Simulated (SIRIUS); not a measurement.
# TiRh (P4/mmm) in SIRIUS: equation of state, part 2 of 4

SIRIUS 7.12.0.

## 3. Equation of state, PBEsol, 14.36 Å³/atom (volume scaled by 0.96)

File sirius.json:

```json
{
  "control": {
    "processing_unit": "cpu",
    "std_evp_solver_name": "lapack",
    "gen_evp_solver_name": "lapack",
    "verbosity": 2,
    "print_forces": false,
    "ortho_rf": true,
    "use_second_variation": true,
    "rmt_max": 3.0,
    "num_bands_to_print": 24,
    "save_wf": true
  },
  "parameters": {
    "electronic_structure_method": "full_potential_lapwlo",
    "xc_functionals": ["XC_GGA_X_PBE_SOL", "XC_GGA_C_PBE_SOL"],
    "core_relativity": "dirac",
    "valence_relativity": "iora",
    "num_fv_states": 26,
    "smearing": "fermi_dirac",
    "smearing_width": 0.0018374661,
    "pw_cutoff": 20,
    "gk_cutoff": 3.7,
    "lmax_apw": 11,
    "lmax_rho": 8,
    "lmax_pot": 8,
    "num_mag_dims": 0,
    "auto_rmt": 0,
    "ngridk": [9, 9, 8],
    "shiftk": [0, 0, 0],
    "num_dft_iter": 80,
    "energy_tol": 1e-07,
    "density_tol": 1e-05,
    "use_symmetry": true
  },
  "settings": {"tol_ne": 1e-10},
  "iterative_solver": {"type": "exact"},
  "mixer": {"type": "anderson", "beta": 0.5, "max_history": 8},
  "unit_cell": {
    "lattice_vectors": [[5.5701882289, 0.0, 0.0], [0.0, 5.5701882289, 0.0], [0.0, 0.0, 6.2450236169]],
    "atom_types": ["Rh", "Ti"],
    "atom_files": {"Rh": "Rh.json", "Ti": "Ti.json"},
    "atoms": {"Rh": [[0.0, 0.0, 0.0]], "Ti": [[0.5, 0.5, 0.5]]}
  }
}
```

File Rh.json:

```json
{
  "name": "rhodium",
  "symbol": "Rh",
  "number": 45,
  "mass": 102.9055,
  "rmin": 1e-06,
  "rmt": 2.53,
  "nrmt": 800,
  "rinf": 15.89,
  "core": "1s2s2p3s3p3d",
  "valence": [
    {"basis": [{"enu": 0.18, "dme": 0, "n": 0, "auto": 0}, {"enu": 0.18, "dme": 1, "n": 0, "auto": 0}]},
    {"l": 0, "n": 1, "basis": [{"enu": 0.28, "dme": 0, "n": 0, "auto": 0}]},
    {"l": 1, "n": 2, "basis": [{"enu": 0.28, "dme": 0, "n": 0, "auto": 0}]},
    {"l": 2, "n": 3, "basis": [{"enu": 0.28, "dme": 0, "n": 0, "auto": 0}]},
    {"l": 3, "n": 4, "basis": [{"enu": 0.28, "dme": 0, "n": 0, "auto": 0}]}
  ],
  "lo": [
    {"l": 0, "basis": [{"enu": 0.28, "dme": 0, "n": 0, "auto": 0}, {"enu": 0.28, "dme": 1, "n": 0, "auto": 0}]},
    {
      "l": 0,
      "basis": [{"enu": -2.5764, "dme": 0, "n": 4, "auto": 1}, {"enu": -2.5764, "dme": 1, "n": 4, "auto": 1}]
    },
    {
      "l": 0,
      "basis": [{"enu": -2.5764, "dme": 1, "n": 4, "auto": 1}, {"enu": 0.28, "dme": 0, "n": 0, "auto": 0}]
    },
    {"l": 0, "basis": [{"enu": 0.28, "dme": 0, "n": 0, "auto": 0}, {"enu": 2.7796, "dme": 0, "n": 0, "auto": 0}]},
    {"l": 1, "basis": [{"enu": 0.28, "dme": 0, "n": 0, "auto": 0}, {"enu": 0.28, "dme": 1, "n": 0, "auto": 0}]},
    {
      "l": 1,
      "basis": [{"enu": -1.4062, "dme": 0, "n": 4, "auto": 1}, {"enu": -1.4062, "dme": 1, "n": 4, "auto": 1}]
    },
    {
      "l": 1,
      "basis": [{"enu": -1.4062, "dme": 1, "n": 4, "auto": 1}, {"enu": 0.28, "dme": 0, "n": 0, "auto": 0}]
    },
    {"l": 1, "basis": [{"enu": 0.28, "dme": 0, "n": 0, "auto": 0}, {"enu": 3.1546, "dme": 0, "n": 0, "auto": 0}]},
    {"l": 2, "basis": [{"enu": 0.28, "dme": 0, "n": 0, "auto": 0}, {"enu": 0.28, "dme": 1, "n": 0, "auto": 0}]},
    {"l": 2, "basis": [{"enu": 0.28, "dme": 1, "n": 0, "auto": 0}, {"enu": 0.28, "dme": 2, "n": 0, "auto": 0}]},
    {"l": 2, "basis": [{"enu": 0.28, "dme": 0, "n": 0, "auto": 0}, {"enu": 2.7172, "dme": 0, "n": 0, "auto": 0}]},
    {"l": 3, "basis": [{"enu": 0.28, "dme": 0, "n": 0, "auto": 0}, {"enu": 0.28, "dme": 1, "n": 0, "auto": 0}]},
    {"l": 3, "basis": [{"enu": 0.28, "dme": 0, "n": 0, "auto": 0}, {"enu": 2.9984, "dme": 0, "n": 0, "auto": 0}]}
  ],
  "free_atom": [... radial grid and density of the free atom, the start of the SCF ...]
}
```

File Ti.json:

```json
{
  "name": "titanium",
  "symbol": "Ti",
  "number": 22,
  "mass": 47.867,
  "rmin": 1e-06,
  "rmt": 2.38,
  "nrmt": 800,
  "rinf": 17.51,
  "core": "1s2s2p",
  "valence": [
    {"basis": [{"enu": 0.18, "dme": 0, "n": 0, "auto": 0}, {"enu": 0.18, "dme": 1, "n": 0, "auto": 0}]},
    {"l": 0, "n": 1, "basis": [{"enu": 0.28, "dme": 0, "n": 0, "auto": 0}]},
    {"l": 1, "n": 2, "basis": [{"enu": 0.28, "dme": 0, "n": 0, "auto": 0}]},
    {"l": 2, "n": 3, "basis": [{"enu": 0.28, "dme": 0, "n": 0, "auto": 0}]},
    {"l": 3, "n": 4, "basis": [{"enu": 0.28, "dme": 0, "n": 0, "auto": 0}]}
  ],
  "lo": [
    {"l": 0, "basis": [{"enu": 0.28, "dme": 0, "n": 0, "auto": 0}, {"enu": 0.28, "dme": 1, "n": 0, "auto": 0}]},
    {
      "l": 0,
      "basis": [{"enu": -1.8403, "dme": 0, "n": 3, "auto": 1}, {"enu": -1.8403, "dme": 1, "n": 3, "auto": 1}]
    },
    {
      "l": 0,
      "basis": [{"enu": -1.8403, "dme": 1, "n": 3, "auto": 1}, {"enu": 0.28, "dme": 0, "n": 0, "auto": 0}]
    },
    {"l": 0, "basis": [{"enu": 0.28, "dme": 0, "n": 0, "auto": 0}, {"enu": 3.1047, "dme": 0, "n": 0, "auto": 0}]},
    {"l": 1, "basis": [{"enu": 0.28, "dme": 0, "n": 0, "auto": 0}, {"enu": 0.28, "dme": 1, "n": 0, "auto": 0}]},
    {
      "l": 1,
      "basis": [{"enu": -0.9803, "dme": 0, "n": 3, "auto": 1}, {"enu": -0.9803, "dme": 1, "n": 3, "auto": 1}]
    },
    {
      "l": 1,
      "basis": [{"enu": -0.9803, "dme": 1, "n": 3, "auto": 1}, {"enu": 0.28, "dme": 0, "n": 0, "auto": 0}]
    },
    {"l": 1, "basis": [{"enu": 0.28, "dme": 0, "n": 0, "auto": 0}, {"enu": 3.5284, "dme": 0, "n": 0, "auto": 0}]},
    {"l": 2, "basis": [{"enu": 0.28, "dme": 0, "n": 0, "auto": 0}, {"enu": 0.28, "dme": 1, "n": 0, "auto": 0}]},
    {"l": 2, "basis": [{"enu": 0.28, "dme": 1, "n": 0, "auto": 0}, {"enu": 0.28, "dme": 2, "n": 0, "auto": 0}]},
    {"l": 2, "basis": [{"enu": 0.28, "dme": 0, "n": 0, "auto": 0}, {"enu": 3.034, "dme": 0, "n": 0, "auto": 0}]},
    {"l": 3, "basis": [{"enu": 0.28, "dme": 0, "n": 0, "auto": 0}, {"enu": 0.28, "dme": 1, "n": 0, "auto": 0}]},
    {"l": 3, "basis": [{"enu": 0.28, "dme": 0, "n": 0, "auto": 0}, {"enu": 3.3518, "dme": 0, "n": 0, "auto": 0}]}
  ],
  "free_atom": [... radial grid and density of the free atom, the start of the SCF ...]
}
```

File sirius_start.json:

```json
{
  "control": {
    "processing_unit": "cpu",
    "std_evp_solver_name": "lapack",
    "gen_evp_solver_name": "lapack",
    "verbosity": 1,
    "print_forces": false,
    "ortho_rf": true,
    "use_second_variation": true,
    "rmt_max": 3.0,
    "num_bands_to_print": 24,
    "save_wf": false
  },
  "parameters": {
    "electronic_structure_method": "full_potential_lapwlo",
    "xc_functionals": ["XC_LDA_X", "XC_LDA_C_PW"],
    "core_relativity": "dirac",
    "valence_relativity": "iora",
    "num_fv_states": 26,
    "smearing": "fermi_dirac",
    "smearing_width": 0.0055123983,
    "pw_cutoff": 20,
    "gk_cutoff": 2.96,
    "lmax_apw": 11,
    "lmax_rho": 8,
    "lmax_pot": 8,
    "num_mag_dims": 0,
    "auto_rmt": 0,
    "ngridk": [4, 4, 3],
    "shiftk": [0, 0, 0],
    "num_dft_iter": 30,
    "energy_tol": 0.01,
    "density_tol": 0.05,
    "use_symmetry": true
  },
  "settings": {"tol_ne": 1e-10},
  "iterative_solver": {"type": "exact"},
  "mixer": {"type": "anderson", "beta": 0.5, "max_history": 8},
  "unit_cell": {
    "lattice_vectors": [[5.5701882289, 0.0, 0.0], [0.0, 5.5701882289, 0.0], [0.0, 0.0, 6.2450236169]],
    "atom_types": ["Rh", "Ti"],
    "atom_files": {"Rh": "Rh.json", "Ti": "Ti.json"},
    "atoms": {"Rh": [[0.0, 0.0, 0.0]], "Ti": [[0.5, 0.5, 0.5]]}
  }
}
```

Potentials or basis: all-electron FP-LAPW, apw+lo standard.

On the command line:

```sh
$ OMP_NUM_THREADS=1 sirius.scf --input=sirius_start.json --output=start.json
$ OMP_NUM_THREADS=1 sirius.scf --input=sirius.json --output=output.json --task=1
```

Wall time 77 s (1 thread of Arm Neoverse V2, shared host); peak memory 0.52 GiB.

It converged, with:

| Quantity | Value |
| --- | --- |
| Free energy | -153359.0122 eV |
| Band gap on the k mesh | none (metal or under the smearing width) |
| All electrons inside the program's atomic spheres | Rh 44.09; Ti 20.41 (radii Rh 2.53, Ti 2.38 bohr) |

## 4. Equation of state, PBEsol, 14.66 Å³/atom (volume scaled by 0.98)

sirius.json: that of step 3 with these lines changed.

```diff
@@ -39,3 +39,3 @@
   "unit_cell": {
-    "lattice_vectors": [[5.5701882289, 0.0, 0.0], [0.0, 5.5701882289, 0.0], [0.0, 0.0, 6.2450236169]],
+    "lattice_vectors": [[5.6086045343, 0.0, 0.0], [0.0, 5.6086045343, 0.0], [0.0, 0.0, 6.2880941064]],
     "atom_types": ["Rh", "Ti"],
```

File Rh.json:

```json
{
  "name": "rhodium",
  "symbol": "Rh",
  "number": 45,
  "mass": 102.9055,
  "rmin": 1e-06,
  "rmt": 2.53,
  "nrmt": 800,
  "rinf": 15.89,
  "core": "1s2s2p3s3p3d",
  "valence": [
    {"basis": [{"enu": 0.16, "dme": 0, "n": 0, "auto": 0}, {"enu": 0.16, "dme": 1, "n": 0, "auto": 0}]},
    {"l": 0, "n": 1, "basis": [{"enu": 0.26, "dme": 0, "n": 0, "auto": 0}]},
    {"l": 1, "n": 2, "basis": [{"enu": 0.26, "dme": 0, "n": 0, "auto": 0}]},
    {"l": 2, "n": 3, "basis": [{"enu": 0.26, "dme": 0, "n": 0, "auto": 0}]},
    {"l": 3, "n": 4, "basis": [{"enu": 0.26, "dme": 0, "n": 0, "auto": 0}]}
  ],
  "lo": [
    {"l": 0, "basis": [{"enu": 0.26, "dme": 0, "n": 0, "auto": 0}, {"enu": 0.26, "dme": 1, "n": 0, "auto": 0}]},
    {
      "l": 0,
      "basis": [{"enu": -2.5964, "dme": 0, "n": 4, "auto": 1}, {"enu": -2.5964, "dme": 1, "n": 4, "auto": 1}]
    },
    {
      "l": 0,
      "basis": [{"enu": -2.5964, "dme": 1, "n": 4, "auto": 1}, {"enu": 0.26, "dme": 0, "n": 0, "auto": 0}]
    },
    {"l": 0, "basis": [{"enu": 0.26, "dme": 0, "n": 0, "auto": 0}, {"enu": 2.7596, "dme": 0, "n": 0, "auto": 0}]},
    {"l": 1, "basis": [{"enu": 0.26, "dme": 0, "n": 0, "auto": 0}, {"enu": 0.26, "dme": 1, "n": 0, "auto": 0}]},
    {
      "l": 1,
      "basis": [{"enu": -1.4262, "dme": 0, "n": 4, "auto": 1}, {"enu": -1.4262, "dme": 1, "n": 4, "auto": 1}]
    },
    {
      "l": 1,
      "basis": [{"enu": -1.4262, "dme": 1, "n": 4, "auto": 1}, {"enu": 0.26, "dme": 0, "n": 0, "auto": 0}]
    },
    {"l": 1, "basis": [{"enu": 0.26, "dme": 0, "n": 0, "auto": 0}, {"enu": 3.1346, "dme": 0, "n": 0, "auto": 0}]},
    {"l": 2, "basis": [{"enu": 0.26, "dme": 0, "n": 0, "auto": 0}, {"enu": 0.26, "dme": 1, "n": 0, "auto": 0}]},
    {"l": 2, "basis": [{"enu": 0.26, "dme": 1, "n": 0, "auto": 0}, {"enu": 0.26, "dme": 2, "n": 0, "auto": 0}]},
    {"l": 2, "basis": [{"enu": 0.26, "dme": 0, "n": 0, "auto": 0}, {"enu": 2.6972, "dme": 0, "n": 0, "auto": 0}]},
    {"l": 3, "basis": [{"enu": 0.26, "dme": 0, "n": 0, "auto": 0}, {"enu": 0.26, "dme": 1, "n": 0, "auto": 0}]},
    {"l": 3, "basis": [{"enu": 0.26, "dme": 0, "n": 0, "auto": 0}, {"enu": 2.9784, "dme": 0, "n": 0, "auto": 0}]}
  ],
  "free_atom": [... radial grid and density of the free atom, the start of the SCF ...]
}
```

File Ti.json:

```json
{
  "name": "titanium",
  "symbol": "Ti",
  "number": 22,
  "mass": 47.867,
  "rmin": 1e-06,
  "rmt": 2.38,
  "nrmt": 800,
  "rinf": 17.51,
  "core": "1s2s2p",
  "valence": [
    {"basis": [{"enu": 0.16, "dme": 0, "n": 0, "auto": 0}, {"enu": 0.16, "dme": 1, "n": 0, "auto": 0}]},
    {"l": 0, "n": 1, "basis": [{"enu": 0.26, "dme": 0, "n": 0, "auto": 0}]},
    {"l": 1, "n": 2, "basis": [{"enu": 0.26, "dme": 0, "n": 0, "auto": 0}]},
    {"l": 2, "n": 3, "basis": [{"enu": 0.26, "dme": 0, "n": 0, "auto": 0}]},
    {"l": 3, "n": 4, "basis": [{"enu": 0.26, "dme": 0, "n": 0, "auto": 0}]}
  ],
  "lo": [
    {"l": 0, "basis": [{"enu": 0.26, "dme": 0, "n": 0, "auto": 0}, {"enu": 0.26, "dme": 1, "n": 0, "auto": 0}]},
    {
      "l": 0,
      "basis": [{"enu": -1.8603, "dme": 0, "n": 3, "auto": 1}, {"enu": -1.8603, "dme": 1, "n": 3, "auto": 1}]
    },
    {
      "l": 0,
      "basis": [{"enu": -1.8603, "dme": 1, "n": 3, "auto": 1}, {"enu": 0.26, "dme": 0, "n": 0, "auto": 0}]
    },
    {"l": 0, "basis": [{"enu": 0.26, "dme": 0, "n": 0, "auto": 0}, {"enu": 3.0847, "dme": 0, "n": 0, "auto": 0}]},
    {"l": 1, "basis": [{"enu": 0.26, "dme": 0, "n": 0, "auto": 0}, {"enu": 0.26, "dme": 1, "n": 0, "auto": 0}]},
    {
      "l": 1,
      "basis": [{"enu": -1.0003, "dme": 0, "n": 3, "auto": 1}, {"enu": -1.0003, "dme": 1, "n": 3, "auto": 1}]
    },
    {
      "l": 1,
      "basis": [{"enu": -1.0003, "dme": 1, "n": 3, "auto": 1}, {"enu": 0.26, "dme": 0, "n": 0, "auto": 0}]
    },
    {"l": 1, "basis": [{"enu": 0.26, "dme": 0, "n": 0, "auto": 0}, {"enu": 3.5084, "dme": 0, "n": 0, "auto": 0}]},
    {"l": 2, "basis": [{"enu": 0.26, "dme": 0, "n": 0, "auto": 0}, {"enu": 0.26, "dme": 1, "n": 0, "auto": 0}]},
    {"l": 2, "basis": [{"enu": 0.26, "dme": 1, "n": 0, "auto": 0}, {"enu": 0.26, "dme": 2, "n": 0, "auto": 0}]},
    {"l": 2, "basis": [{"enu": 0.26, "dme": 0, "n": 0, "auto": 0}, {"enu": 3.014, "dme": 0, "n": 0, "auto": 0}]},
    {"l": 3, "basis": [{"enu": 0.26, "dme": 0, "n": 0, "auto": 0}, {"enu": 0.26, "dme": 1, "n": 0, "auto": 0}]},
    {"l": 3, "basis": [{"enu": 0.26, "dme": 0, "n": 0, "auto": 0}, {"enu": 3.3318, "dme": 0, "n": 0, "auto": 0}]}
  ],
  "free_atom": [... radial grid and density of the free atom, the start of the SCF ...]
}
```

sirius_start.json: that of step 3 with these lines changed.

```diff
@@ -39,3 +39,3 @@
   "unit_cell": {
-    "lattice_vectors": [[5.5701882289, 0.0, 0.0], [0.0, 5.5701882289, 0.0], [0.0, 0.0, 6.2450236169]],
+    "lattice_vectors": [[5.6086045343, 0.0, 0.0], [0.0, 5.6086045343, 0.0], [0.0, 0.0, 6.2880941064]],
     "atom_types": ["Rh", "Ti"],
```

On the command line:

```sh
$ OMP_NUM_THREADS=1 sirius.scf --input=sirius_start.json --output=start.json
$ OMP_NUM_THREADS=1 sirius.scf --input=sirius.json --output=output.json --task=1
```

Run time: 82 s. Hardware: 1 thread of Arm Neoverse V2, shared host; peak memory 0.53 GiB.

Results (log left out):

```
Free energy                                       : -153359.0086 eV
Band gap on the k mesh                            : none (metal or under the smearing width)
All electrons inside the program's atomic spheres : Rh 44.06; Ti 20.37 (radii Rh 2.53, Ti 2.38 bohr)
```

(Continued in part 3 of 4.)
